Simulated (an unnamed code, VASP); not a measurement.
# Si55C53 (Si_C1): VASP beside the unnamed code, part 2 of 2

One calculation is typed for both programs; each brings its own data sets. How far apart do they land? Of the first pair: The structure shown is the start of the unnamed-code relaxation below; VASP solves that cell, so the two are compared at the walk's first step.

VASP 6.6.1 and the unnamed code.

So far: The starting structure; the unnamed code: relaxation, r2SCAN.

### Step 3. VASP: single point, r2SCAN, start cell, pair 1

Level of this step: r2SCAN, spin-polarised from a ferromagnetic start; plane waves and PAW (Si, C) (VASP).

The same cell, functional and mesh now go to VASP, with its own data sets.

Lines of VASP's logs that name or quote its potential files are left out.

File INCAR:

```
SYSTEM = Si55C53
PREC = Accurate
ENCUT = 580
EDIFF = 1E-06
NELM = 200
ISMEAR = 0
SIGMA = 0.01
LREAL = Auto
ALGO = Normal
METAGGA = R2SCAN
LASPH = .TRUE.
NELECT = 433
NBANDS = 296
ISPIN = 2
MAGMOM = 0 0 0 0 0 0 0 0 0 0 0 0 0 0 0 0 0 0 0 0 0 0 0 0 0 0 0.01 0 0 0 0 0 0 0 0 0 0 0 0 0 0 0 0 0 0 0 0 0 0 0 0 0 0 0 0 -0 -0 0 0 0.01 0 0 0 0 -0 -0 0 0 0 -0 0 0 -0 0.01 0 -0 0 0 -0 -0 -0 0.01 0 0 0 0 0 -0 -0 0 0 0 0 -0 -0 0 0.01 0 -0 0 0 -0 -0 -0 0 0 0.01 0
LORBIT = 11
LWAVE = .FALSE.
LCHARG = .FALSE.
ISIF = 2
ISYM = 0
NUPDOWN = 1
GGA_COMPAT = .FALSE.
LMIXTAU = .TRUE.
NCORE = 2
```

File POSCAR:

```
Si55C53
1.0
    9.2359949282      0.0000000000      0.0000000000
   -4.6179974641      7.9986062370      0.0000000000
    0.0000000000      0.0000000000     15.1078644027
Si C
55 53
Direct
    0.1125471761      0.2225317696      0.8297740611
    0.2237993545      0.1084335163      0.3353865818
    0.2282959564      0.1150904261      0.6670309404
[... 1 atom line left out ...]
    0.0039991122      0.0061601982      0.4996986205
[... 2 atom lines left out ...]
    0.2207701360      0.4384852681      0.3326286142
    0.2249360268      0.4411847384      0.6655401274
[... 1 atom line left out ...]
    0.0009212853      0.3312637129      0.4968376602
[... 5 atom lines left out ...]
    0.0011275567      0.6628711107      0.5015918066
[... 1 atom line left out ...]
    0.4394233687      0.2209814995      0.8347975375
    0.5598202382      0.1167585917      0.3318731798
    0.5602094552      0.1098356356      0.6663226338
[... 1 atom line left out ...]
    0.3336256882      0.9984833608      0.4965767365
[... 1 atom line left out ...]
    0.4469502169      0.5581163602      0.8359100706
    0.5585917572      0.4506565135      0.3326184208
    0.5540524678      0.4488982072      0.6669407887
[... 1 atom line left out ...]
    0.3279857609      0.3319479571      0.5012446364
[... 1 atom line left out ...]
    0.5533866857      0.4479507922      0.5428544221
[... 1 atom line left out ...]
    0.5601735708      0.7786732857      0.3309289696
    0.5578082453      0.7750994131      0.6644711478
[... 1 atom line left out ...]
    0.3385410339      0.6703031555      0.4980041387
[... 5 atom lines left out ...]
    0.6668281986      0.0021203694      0.5027869458
[... 1 atom line left out ...]
    0.7816246434      0.5536922145      0.8317830810
    0.8827117701      0.4416703230      0.3325156929
    0.8904797446      0.4481573281      0.6691585740
[... 1 atom line left out ...]
    0.6699445873      0.3332385569      0.5023336057
[... 2 atom lines left out ...]
    0.8828806256      0.7761942288      0.3332688106
    0.8912073014      0.7827509962      0.6685034185
[... 1 atom line left out ...]
    0.6642425161      0.6635853601      0.5025509098
[... 3 atom lines left out ...]
    0.1118355567      0.2178792090      0.7095878487
[... 1 atom line left out ...]
    0.2280931518      0.1149253973      0.5405270250
[... 5 atom lines left out ...]
    0.2264604310      0.4433584921      0.5400865922
[... 2 atom lines left out ...]
    0.9983168336      0.6709367659      0.3749942976
[... 5 atom lines left out ...]
    0.3287317650      0.0012468422      0.3738066380
    0.4434704013      0.2270788118      0.7078724507
[... 1 atom line left out ...]
    0.5519306744      0.1124220862      0.5396247797
[... 2 atom lines left out ...]
    0.3383633742      0.3334019604      0.3730925066
    0.4400548505      0.5502957477      0.7094253506
[... 3 atom lines left out ...]
    0.3289306345      0.6610100364      0.3753954794
[... 2 atom lines left out ...]
    0.5510470375      0.7722571679      0.5426545924
[... 3 atom lines left out ...]
    0.7820479672      0.2283026500      0.7081534964
[... 4 atom lines left out ...]
    0.6615040689      0.3302644138      0.3725248553
    0.7824322433      0.5604087596      0.7095765301
[... 1 atom line left out ...]
    0.8892293743      0.4441191246      0.5448191604
[... 2 atom lines left out ...]
    0.6618445871      0.6643308650      0.3722614163
    0.7808604409      0.8898627822      0.7051385104
[... 1 atom line left out ...]
    0.8940794791      0.7773580566      0.5414666019
    0.7832977207      0.8909242171      0.0430171322
```

File KPOINTS:

```
Points of the shifted mesh
1
Reciprocal
 0.2500000000  0.2500000000  0.2500000000 1
```

Potentials, in the order of the species: Si and C (PBE family, release 64).

On the command line:

```bash
$ mpirun -np 8 vasp_std
```

Numbers of over 12 decimals in the logs are rounded to 6 here.

Output:

```text
[banner, memory and clock lines left out]
running    8 mpi-ranks, on    1 nodes
[...]
|                                                                             |
|               ----> ADVICE to this user running VASP <----                  |
|                                                                             |
|     You enforced a specific xc type in the INCAR file but a different       |
|     [... a line on the potential file left out ...]
|     I HOPE YOU KNOW WHAT YOU ARE DOING!                                     |
|                                                                             |

 LDA part: xc-table for (None), standard interpolation
 POSCAR, INCAR and KPOINTS ok, starting setup
[...]
entering main loop
       N       E                     dE             d eps       ncg     rms          rms(c)
DAV:   1     0.123402345092E+04    0.12340E+04   -0.21777E+05  1184   0.149E+03
DAV:   2    -0.101869246441E+04   -0.22527E+04   -0.21215E+04  1440   0.255E+02
DAV:   3    -0.117994279542E+04   -0.16125E+03   -0.15943E+03  1464   0.628E+01
DAV:   4    -0.118357042108E+04   -0.36276E+01   -0.36108E+01  1440   0.103E+01
DAV:   5    -0.118367195045E+04   -0.10153E+00   -0.10134E+00  1440   0.161E+00BRMIX: very serious problems
 the old and the new charge density differ
 old charge density:   432.00000 new  433.00000
    0.680E+01
DAV:   6    -0.108220259514E+04    0.10147E+03   -0.28801E+02  1368   0.231E+01    0.387E+01
DAV:   7    -0.102296725695E+04    0.59235E+02   -0.20210E+01  1448   0.804E+00    0.154E+01
DAV:   8    -0.107612115328E+04   -0.53154E+02   -0.14348E+01  1248   0.765E+00    0.106E+01
DAV:   9    -0.104778889691E+04    0.28332E+02   -0.42191E+00  1280   0.438E+00    0.495E+00
[...]
DAV:  23    -0.102359732017E+04   -0.19491E-04   -0.13708E-05  1248   0.925E-03    0.104E-02
DAV:  24    -0.102359731527E+04    0.48953E-05   -0.26561E-06   760   0.285E-03    0.649E-03
DAV:  25    -0.102359731501E+04    0.26246E-06   -0.26036E-06   704   0.297E-03
   1 F= -.10235973E+04 E0= -.10235973E+04  d E =-.298024E-12  mag=     1.0000
```

From OUTCAR (step 3):

```text
  FREE ENERGIE OF THE ION-ELECTRON SYSTEM (eV)
  ---------------------------------------------------
  free  energy   TOTEN  =     -1023.5973150112 eV

  energy  without entropy=    -1023.5973150112  energy(sigma->0) =    -1023.59731501

 magnetization (x)
# of ion       s       p       d       tot
------------------------------------------
    1        0.000   0.001   0.000   0.002
    2       -0.000  -0.000   0.000  -0.000
    3        0.000   0.002   0.000   0.003
    4        0.000   0.001   0.000   0.001
    5        0.000   0.001   0.000   0.001
    6        0.000   0.000   0.000   0.000
    7        0.000   0.001   0.000   0.002
    8        0.001   0.000   0.000   0.001
    9        0.000   0.003   0.000   0.004
   10        0.000   0.003   0.000   0.003
   11        0.000   0.004   0.000   0.004
   12        0.000   0.001   0.000   0.001
   13        0.000   0.002   0.000   0.002
[...]
--------------------------------------------------
tot          0.084   0.128   0.000   0.212
```

The cell is charged against a uniform background.

The run ends at a pressure of 6.33 GPa, with forces up to 13 eV/Å.

### Step 4. Differences

Known differences besides the potentials themselves: VASP starts from the moments at which the unnamed code ended; VASP keeps PBE cores, the unnamed code makes them for the functional; fixed occupations in the unnamed code, narrow Gaussian smearing in VASP; the cutoff is 500 eV in the unnamed code and 580 eV in VASP (PREC = Accurate, projectors in real space). Total energies have different zeros and are not compared.

Forces on 7 of the 108 atoms, those with the largest forces and the largest differences (eV/Å; atoms numbered as in POSCAR):

```tsv
atom	unnamed code x, y, z	VASP x, y, z
Si27	0.825, -0.141, 10.932	0.815, -0.138, 10.799
Si29	-5.999, -4.427, -4.203	-5.921, -4.378, -4.161
Si31	1.330, -4.334, -0.952	1.314, -4.246, -0.932
Si48	5.872, -3.337, -3.476	5.810, -3.301, -3.444
Si54	0.994, 12.700, -4.922	0.982, 12.531, -4.862
C59	1.483, -1.888, 0.744	1.479, -1.882, 0.745
C75	2.118, -0.997, -0.216	2.107, -0.994, -0.212
```

The forces differ by 16 meV/Å r.m.s., which is 1.1 % of the r.m.s. force of 1.437 eV/Å (both taken over all components). At the cell compared the moments add up to 1.16 μB in the unnamed code and 0.25 μB in VASP, so unlike magnetic states are compared. The cell carries a charge of -1 e against a uniform background, so its pressure also hangs on how the neutralising background is counted, and in a defect's cell a gap may be the spacing between its levels.

### Step 5. The unnamed code: relaxation, r2SCAN

This run makes the geometry at which the two programs are then compared.

The structure compared here is the end of the unnamed-code relaxation.

This is the run of step 2 again, met here at its other cell.

### Step 6. VASP: single point, r2SCAN, relaxed atoms in a fixed cell, pair 2

The same cell, functional and mesh now go to VASP, with its own data sets.

INCAR is that of step 3.

File POSCAR:

```
Si55C53
1.0
    9.2359949308     -0.0000000029      0.0000000000
   -4.6179974629      7.9986062407      0.0000000000
    0.0000000000      0.0000000000     15.1078644000
Si C
55 53
Direct
    0.1132880930      0.2213771749      0.8329277058
    0.2206594034      0.1108238703      0.3306742355
    0.2235212760      0.1105666557      0.6673292752
[... 1 atom line left out ...]
    0.0004001306      0.0005256963      0.4995033107
[... 2 atom lines left out ...]
    0.2207459484      0.4455539787      0.3307835974
    0.2231260652      0.4448190317      0.6668796648
[... 1 atom line left out ...]
    0.0008110182      0.3348845672      0.4997866984
[... 5 atom lines left out ...]
    0.0001447962      0.6672474366      0.4993043231
[... 1 atom line left out ...]
    0.4446050472      0.2184887207      0.8360987785
    0.5551652438      0.1104490966      0.3308735229
    0.5561059825      0.1109222586      0.6669813231
[... 1 atom line left out ...]
    0.3332770166      0.0004169803      0.4993276500
[... 1 atom line left out ...]
    0.4449423633      0.5561348215      0.8360806016
    0.5552734989      0.4457365162      0.3336399848
    0.5568516560      0.4442109122      0.6858054884
[... 1 atom line left out ...]
    0.3053527688      0.3196219362      0.4937148504
[... 1 atom line left out ...]
    0.5556776628      0.4452222381      0.5436169269
[... 1 atom line left out ...]
    0.5552600858      0.7800242138      0.3307638097
    0.5562880336      0.7779709703      0.6668745254
[... 1 atom line left out ...]
    0.3336386399      0.6672430025      0.4992066155
[... 5 atom lines left out ...]
    0.6659618874      0.0001572992      0.4997857568
[... 1 atom line left out ...]
    0.7824968867      0.5563823181      0.8360865363
    0.8903106242      0.4456309457      0.3308781542
    0.8900160093      0.4447382859      0.6669440118
[... 1 atom line left out ...]
    0.6803483073      0.3200572080      0.4937311703
[... 2 atom lines left out ...]
    0.8901627560      0.7803907355      0.3306639972
    0.8904935059      0.7775064576      0.6673187695
[... 1 atom line left out ...]
    0.6813315096      0.6956013180      0.4937249085
[... 3 atom lines left out ...]
    0.1124678148      0.2220063707      0.7079880799
[... 1 atom line left out ...]
    0.2179357220      0.1061271794      0.5419736082
[... 5 atom lines left out ...]
    0.2178440373      0.4452312328      0.5417836799
[... 2 atom lines left out ...]
    0.9989097387      0.6678490381      0.3736581038
[... 5 atom lines left out ...]
    0.3330630826      0.0019781610      0.3736727720
    0.4428830268      0.2162448011      0.7130981093
[... 1 atom line left out ...]
    0.5548716490      0.1058041398      0.5416877041
[... 2 atom lines left out ...]
    0.3280435800      0.3320792759      0.3701486332
    0.4428216557      0.5581315048      0.7129087877
[... 3 atom lines left out ...]
    0.3331254033      0.6677166350      0.3737351816
[... 2 atom lines left out ...]
    0.5556533688      0.7830807134      0.5418076164
[... 3 atom lines left out ...]
    0.7790175814      0.2220740813      0.7082525025
[... 4 atom lines left out ...]
    0.6685443388      0.3322818318      0.3700951842
    0.7848997305      0.5582510104      0.7130398442
[... 1 atom line left out ...]
    0.8945772263      0.4454206286      0.5416512084
[... 2 atom lines left out ...]
    0.6690205046      0.6730607501      0.3701539935
    0.7789630629      0.8884867349      0.7079950931
[... 1 atom line left out ...]
    0.8948166239      0.7829578884      0.5419570817
    0.7791724499      0.8891485592      0.0417463581
```

KPOINTS is that of step 3.

On the command line:

```bash
$ mpirun -np 8 vasp_std
```

Output:

```text
[banner, memory and clock lines left out]
running    8 mpi-ranks, on    1 nodes
[...]
[... a notice as in an earlier step ...]

 LDA part: xc-table for (None), standard interpolation
 POSCAR, INCAR and KPOINTS ok, starting setup
[...]
entering main loop
       N       E                     dE             d eps       ncg     rms          rms(c)
DAV:   1     0.122735719815E+04    0.12274E+04   -0.21774E+05  1184   0.149E+03
DAV:   2    -0.102742749152E+04   -0.22548E+04   -0.21219E+04  1448   0.255E+02
DAV:   3    -0.118780691358E+04   -0.16038E+03   -0.15870E+03  1456   0.629E+01
DAV:   4    -0.119135642284E+04   -0.35495E+01   -0.35333E+01  1448   0.102E+01
DAV:   5    -0.119145417028E+04   -0.97747E-01   -0.97578E-01  1432   0.159E+00BRMIX: very serious problems
 the old and the new charge density differ
 old charge density:   432.00000 new  433.00000
    0.677E+01
DAV:   6    -0.109028157623E+04    0.10117E+03   -0.28784E+02  1376   0.232E+01    0.384E+01
DAV:   7    -0.103084914157E+04    0.59432E+02   -0.19543E+01  1400   0.789E+00    0.152E+01
DAV:   8    -0.108421541707E+04   -0.53366E+02   -0.14687E+01  1248   0.769E+00    0.106E+01
DAV:   9    -0.105655897618E+04    0.27656E+02   -0.40899E+00  1280   0.430E+00    0.499E+00
[...]
DAV:  24    -0.103169556180E+04   -0.15449E-04   -0.97654E-06  1344   0.599E-03    0.140E-02
DAV:  25    -0.103169556546E+04   -0.36612E-05   -0.23498E-06   832   0.356E-03    0.895E-03
DAV:  26    -0.103169556509E+04    0.37428E-06   -0.11840E-06   696   0.217E-03
   1 F= -.10316956E+04 E0= -.10316956E+04  d E =-.167332E-12  mag=     1.0000
```

From OUTCAR (step 6):

```text
  FREE ENERGIE OF THE ION-ELECTRON SYSTEM (eV)
  ---------------------------------------------------
  free  energy   TOTEN  =     -1031.6955650899 eV

  energy  without entropy=    -1031.6955650899  energy(sigma->0) =    -1031.69556509

 magnetization (x)
# of ion       s       p       d       tot
------------------------------------------
    1        0.001   0.001   0.000   0.002
    2        0.001   0.001   0.000   0.002
    3        0.001   0.005   0.000   0.006
    4        0.001   0.005   0.000   0.005
    5        0.000   0.004   0.000   0.005
    6        0.000   0.001   0.000   0.002
    7        0.001   0.001   0.000   0.002
    8        0.000   0.001   0.000   0.001
    9        0.001   0.005   0.000   0.005
   10        0.000   0.002   0.000   0.002
   11        0.000   0.001   0.000   0.001
   12        0.000   0.001   0.000   0.001
   13        0.000   0.001   0.000   0.001
[...]
--------------------------------------------------
tot          0.092   0.125   0.000   0.217
```

The run ends at a pressure of 4.30 GPa, with forces up to 0.042 eV/Å.

### Step 7. Side by side

Compared:

```tsv
quantity	unnamed code	VASP	difference
total moment, fixed by the input (μB)	1.00	1.00	0.00
```

The largest component of a force difference here is 33 meV/Å. The cell carries a charge of -1 e against a uniform background, so its pressure also hangs on how the neutralising background is counted, and in a defect's cell a gap may be the spacing between its levels.

### Step 8. Outcome

```yaml
r_m_s_force_difference_single_point_r2scan_start_cell_pair_1: 1.1 % of the r.m.s. force
difference_in_total_moment_fixed_by_the_input_single_point_r2scan_relaxed_atoms_in_a_fixed_cell_pair_2: 0 μB
```

**Reading.** The r.m.s. force difference is 1.1 % of the r.m.s. force (single point, r2SCAN, start cell, pair 1), within the 3 % picked in this series as the mark of a large difference. The single point, r2SCAN, start cell, pair 1 pair compares unlike magnetic states, so its differences don't measure the programs. The single point, r2SCAN, relaxed atoms in a fixed cell, pair 2 pair compares unlike magnetic states, so its differences don't measure the programs. Such differences can come from data sets, numerical settings and the points named under the comparisons, not from the functional's error against experiment.

[Lines on the potential files, build, host, timing and source positions are cut from VASP's logs without a mark.]

[Logs are printed without paths, hosts, clocks, repeated set-up lines and the standing remarks that a program may print on its own settings, such as how far it seeks lower states.]

[Hosts, paths, dates, database ids (printed as entryN), source tags and the programs' standing remarks are cut or masked in the printed files.]

[VASP runs that did not converge can be left out without a line of their own.]
